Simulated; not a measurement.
Input and command of a calculation (plane waves; scalar-relativistic PAW potentials unless the input names others):

```yaml
crystal:
  lattice:
    - [0.0, 3.205, 3.205]
    - [3.205, 0.0, 3.205]
    - [3.205, 3.205, 0.0]
  atoms:
    - { symbol: Cd, position: [-0.0070202808, 0.0070202808, 0.0070202808] }
    - { symbol: Te, position: [0.7561847794, 0.7438152206, 0.7438152206] }
basis:
  ecutwfc: 420
kpoints:
  mp_grid: { grid: [0, 8, 8] }
hamiltonian:
  xc: pbe
scf:
  occupations: { method: gaussian, width: 0.05 }
  max_iter: 100
output:
  forces: true
  eigenvalues: true
  stress: true
```

```bash
dft run input.yaml --threads 2 --pin off --max-ram 5120MiB --backend cpu --events-out ev --progress --plain --runs-dir out
```

Q: Will this input run?

A: The program refuses it, because of a mesh with a zero (kpoints.mp_grid.grid: [8, 8, 8] → [0, 8, 8]). With the sound run's settings it is accepted.

Abridged log:
```
Error: invalid value for `kpoints.mp_grid.grid`: each dimension must be in 1..=255
```